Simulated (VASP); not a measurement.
# SiRu (Pm-3m) in VASP: relaxation of cell and atoms with PBEsol

Aim: the relaxation of cell and atoms of SiRu with PBEsol.

All numbers are computed with VASP 6.6.1; they aren't measurements. Logs are shortened: lines on timing, memory, paths and dates and some standing lists are left out, and cuts for length are marked.

## 1. The undisturbed crystal

Symmetry: Pm-3m, No. 221, cubic system. The conventional cell has a = 2.910 Å, b = 2.910 Å, c = 2.910 Å, α = 90.00°, β = 90.00°, γ = 90.00°. Si (site symmetry m-3m) has 8 Ru at 2.52 Å as nearest neighbours. Ru (site symmetry m-3m) is surrounded by 8 Si at 2.52 Å.

The cell comes from a database or a generator and needn't be the stable form of this composition.

## 2. Relaxation of cell and atoms, PBEsol (cell and atoms relaxed tightly for response)

File INCAR:

```
  PREC = Accurate
  ENCUT = 600
  EDIFF = 1E-6
  ISMEAR = -1
  SIGMA = 0.15
  LREAL = F
  LASPH = T
  NELM = 100
  ALGO = Fast
  ISIF = 3
  LWAVE = F
  LCHARG = F
  GGA = PS
  IBRION = 2
  NSW = 80
  EDIFFG = -0.001
```

File KPOINTS:

```
Automatic mesh
0
Gamma
  16 16 16
```

File POSCAR:

```
SiRu
1.0
    2.9095084481      0.0000000000      0.0000000000
    0.0000000000      2.9095084481      0.0000000000
    0.0000000000      0.0000000000      2.9095084481
Si Ru
1 1
Direct
    0.5000000000      0.5000000000      0.5000000000
    0.0000000000      0.0000000000      0.0000000000
```

Potentials or basis: VASP PAW PBE potentials, release 64 (Si, Ru_pv).

Launch:

```bash
cat potpaw_PBE.64/Si/POTCAR potpaw_PBE.64/Ru_pv/POTCAR > POTCAR
mpirun -np 1 vasp_std > vasp.out
```

OUTCAR:

```text
PREC = Accurate
   ENCUT = 600
   EDIFF = 1E-6
   ISMEAR = -1
   LREAL = F
   LASPH = T
   NELM = 100
   ISIF = 3
   GGA = PS
   IBRION = 2
   NSW = 80
   EDIFFG = -0.001

 ion  position               nearest neighbor table
   1  0.500  0.500  0.500-   2 2.52   2 2.52   2 2.52   2 2.52   2 2.52   2 2.52   2 2.52   2 2.52

   2  0.000  0.000  0.000-   1 2.52   1 2.52   1 2.52   1 2.52   1 2.52   1 2.52   1 2.52   1 2.52

  LATTYP: Found a simple cubic cell.
 ALAT       =     2.9095084481

  Lattice vectors:

 A1 = (   2.9095084481,   0.0000000000,   0.0000000000)
 A2 = (   0.0000000000,   2.9095084481,   0.0000000000)
 A3 = (   0.0000000000,   0.0000000000,   2.9095084481)

Analysis of symmetry for initial positions (statically):
=====================================================================
 Subroutine PRICEL returns:
 Original cell was already a primitive cell.

 Routine SETGRP: Setting up the symmetry group for a
 simple cubic supercell.

 Subroutine GETGRP returns: Found 48 space group operations
 (whereof 48 operations were pure point group operations)
 out of a pool of 48 trial point group operations.

The static configuration has the point symmetry O_h .

Analysis of symmetry for dynamics (positions and initial velocities):
=====================================================================
 Subroutine PRICEL returns:
 Original cell was already a primitive cell.

 Routine SETGRP: Setting up the symmetry group for a
 simple cubic supercell.

 Subroutine GETGRP returns: Found 48 space group operations
 (whereof 48 operations were pure point group operations)
 out of a pool of 48 trial point group operations.

The dynamic configuration has the point symmetry O_h .

 Subroutine INISYM returns: Found 48 space group operations
 (whereof 48 operations are pure point group operations),
 and found     1 'primitive' translations

----------------------------------------------------------------------------------------

                                     Primitive cell

  volume of cell :      24.6297

  direct lattice vectors                    reciprocal lattice vectors
     2.909508448  0.000000000  0.000000000     0.343700669  0.000000000  0.000000000
     0.000000000  2.909508448  0.000000000     0.000000000  0.343700669  0.000000000
     0.000000000  0.000000000  2.909508448     0.000000000  0.000000000  0.343700669

  length of vectors
     2.909508448  2.909508448  2.909508448     0.343700669  0.343700669  0.343700669

  position of ions in fractional coordinates (direct lattice)
     0.500000000  0.500000000  0.500000000
     0.000000000  0.000000000  0.000000000

  ion indices of the primitive-cell ions
   primitive index   ion index
[... 101 lines left out ...]
   AEXX    =    0.0000 exact exchange contribution
   IVDW    =     0    specifies the selected vdW correction
   LEPSILON=     F    determine dielectric tensor
   LRPA    =     F    only Hartree local field effects (RPA)
 conjugate gradient relaxation of ions
 non-spin polarized calculation
 RMM-DIIS sequential band-by-band and
  energy-cutoff  :      600.00
  volume of cell :       24.63
 maximum number of plane-waves:       844
 NGX is ok and might be reduce to    24
   NGX = 11   NGY = 11   NGZ = 11

--------------------------------------- Ionic step        1  -------------------------------------------

 number of electron      18.0000002 magnetization

 Free energy of the ion-electron system (eV)
  ---------------------------------------------------
  ext. energy  EPLUGINS =         0.00000000
  ---------------------------------------------------
  free energy    TOTEN  =       -17.35997276 eV

  energy without entropy =      -17.33366679  energy(sigma->0) =      -17.34681977

------------------------ aborting loop because EDIFF is reached ----------------------------------------

  FORCE on cell =-STRESS in cart. coord.  units (eV):
  Direction    XX          YY          ZZ          XY          YZ          ZX
  --------------------------------------------------------------------------------------
  -------------------------------------------------------------------------------------
  Total        0.0793725      0.0793725      0.0793725     -0.0000000      0.0000000     -0.0000000
  in kB        5.1632339      5.1632339      5.1632339     -0.0000000      0.0000000     -0.0000000
  external PRESSURE =       5.1632339 kB  Pullay stress =       0.0000000 kB
[... 95 lines left out ...]
--------------------------------------- Ionic step        4  -------------------------------------------

 number of electron      18.0000002 magnetization

 Free energy of the ion-electron system (eV)
  ---------------------------------------------------
  ext. energy  EPLUGINS =         0.00000000
  ---------------------------------------------------
  free energy    TOTEN  =       -17.36003350 eV

  energy without entropy =      -17.33363000  energy(sigma->0) =      -17.34683175

 E-fermi :  13.5417     XC(G=0): -13.3811

 val. band max:       13.5405763164   @ k =   0.5000   0.4375   0.2500
 cond. band min:      13.5537940133   @ k =   0.5000   0.4375   0.4375
 fundamental gap:      0.0132176969
 Fermi energy:        13.5417390346

 k-point     1 :       0.0000    0.0000    0.0000
  band No.  band energies     occupation
      1     -29.3858      2.00000
      2     -29.3858      2.00000
      3     -29.3858      2.00000
      4       0.1672      2.00000
      5       8.2169      2.00000
      6       8.2169      2.00000
      7      12.5294      1.99766
      8      12.5294      1.99766
      9      12.5294      1.99766
     10      16.0861      0.00000
     11      16.0861      0.00000
     12      16.0861      0.00000
     13      22.8861      0.00000
[... 354 lines left out ...]
  band No.  band energies     occupation
      1     -29.6694      2.00000
      2     -29.4008      2.00000
      3     -29.3561      2.00000
      4       3.9883      2.00000
      5       5.3781      2.00000
      6       9.3861      2.00000
      7       9.8428      2.00000
      8      10.1737      2.00000
      9      12.5073      1.99798
     10      14.5729      0.00207
     11      18.9379      0.00000
     12      21.4242      0.00000
     13      21.6176      0.00000

 [... further k-points ...]

------------------------ aborting loop because EDIFF is reached ----------------------------------------

  FORCE on cell =-STRESS in cart. coord.  units (eV):
  Direction    XX          YY          ZZ          XY          YZ          ZX
  --------------------------------------------------------------------------------------
  -------------------------------------------------------------------------------------
  Total        0.0019394      0.0019394      0.0019394      0.0000000      0.0000000     -0.0000000
  in kB        0.1259520      0.1259520      0.1259520      0.0000000      0.0000000     -0.0000000
  external PRESSURE =       0.1259520 kB  Pullay stress =       0.0000000 kB
[... 17 lines left out ...]
  FREE ENERGIE OF THE ION-ELECTRON SYSTEM (eV)
  ---------------------------------------------------
  free  energy   TOTEN  =       -17.3600334989 eV

  energy  without entropy=      -17.3336300013  energy(sigma->0) =      -17.34683175

 reached required accuracy - stopping structural energy minimisation
```

OSZICAR:

```text
N       E                     dE             d eps       ncg     rms          rms(c)
DAV:   1     0.136269159542E+03    0.13627E+03   -0.11164E+04  4290   0.154E+03
DAV:   2    -0.151393209949E+02   -0.15141E+03   -0.14734E+03  4665   0.380E+02
DAV:   3    -0.181607472703E+02   -0.30214E+01   -0.29746E+01  5295   0.527E+01
[... 29 lines left out ...]
   3 F= -.17360034E+02 E0= -.17346830E+02  d E =-.609096E-04
       N       E                     dE             d eps       ncg     rms          rms(c)
DAV:   1    -0.173600346457E+02   -0.11874E-05   -0.16015E-05  5440   0.554E-02    0.106E-02
RMM:   2    -0.173600335976E+02    0.10481E-05   -0.50843E-06  3448   0.217E-02    0.337E-03
RMM:   3    -0.173600334989E+02    0.98671E-07   -0.40525E-07  2161   0.617E-03
   4 F= -.17360033E+02 E0= -.17346832E+02  d E =-.607424E-04
```

CONTCAR:

```text
SiRu
   1.00000000000000
     2.9110846640858208   -0.0000000000000000   -0.0000000000000000
    -0.0000000000000000    2.9110846640858208    0.0000000000000000
    -0.0000000000000000    0.0000000000000000    2.9110846640858208
  Si              Ru
     1     1
Direct
     0.5000000000000000    0.5000000000000000    0.5000000000000000
     0.0000000000000000    0.0000000000000000    0.0000000000000000

  0.00000000E+00  0.00000000E+00  0.00000000E+00
  0.00000000E+00  0.00000000E+00  0.00000000E+00
```

It took 36 s on 1 thread of Intel Xeon 6975P-C (Granite Rapids), shared host; peak memory 0.19 GiB.

Results:

| Property | Result |
| --- | --- |
| Free energy | -17.3600 eV |
| Relaxed volume | 12.33 Å³/atom |
| Relaxed cell | a = 2.911 Å, b = 2.911 Å, c = 2.911 Å, α = 90.00°, β = 90.00°, γ = 90.00° |
| Space group after relaxing (to 0.05 Å) | Pm-3m (No. 221) |
| Energy gained by relaxing | 0.0 meV/atom |
| Ionic steps | 4 |
| Pressure after relaxing | 0.0 GPa |
| Band gap on the k mesh | none (metal or under the smearing width) |

Final structure:
```
CELL_PARAMETERS angstrom
2.91108 0.00000 0.00000
0.00000 2.91108 0.00000
0.00000 0.00000 2.91108
ATOMIC_POSITIONS crystal
Si 0.50000 0.50000 0.50000
Ru 0.00000 0.00000 0.00000
```

Caveat: the PAW data sets were made with another functional, which shifts forces and pressure a little.
